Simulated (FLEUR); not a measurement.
The system is MgBr2.

```
Br Mg
1.0
     3.81000    0.00000    0.00000
    -1.90500    3.29956    0.00000
     0.00000    0.00000    6.26000
Br Mg
2 1
Direct
  0.66667 0.33333 0.75000
  0.33333 0.66667 0.25000
  0.00000 0.00000 0.00000
```

Base run:

```yaml
Program: FLEUR MaX-R8.1 (later development tree)
Functional: PBEsol
Potentials_or_basis: all-electron
Basis: FLAPW
Kmax: 4.43 1/bohr
k_mesh: 8 × 8 × 5
Occupations: fermi-dirac, width 0.05 eV
Spin: no spin polarisation
```

Its results: band gap on the k mesh 4.12 eV, direct.

Q: The run is repeated on the same cell with these changes: functional from PBEsol to r2SCAN. What comes out?

A: Band gap on the k mesh 5.11 eV, direct.

r2SCAN gives the wider gap, since meta-GGAs in the generalised Kohn-Sham scheme recover part of the derivative discontinuity.

Caveats: the meta-GGA is that of a development version, with a GGA for the radial functions and cores and without core tails (some runs).

Not every run made on this cell is shown here.

Wall-clock times with 3 atoms in the input: PBEsol band structure, 70 s on 4 MPI ranks of Intel Xeon Platinum 8259CL (Skylake/Cascade Lake); r2SCAN band structure, 70 s on 4 MPI ranks of Arm Neoverse V1. Each time covers all that its run computed. The hosts were shared with other jobs, which can slow a run.
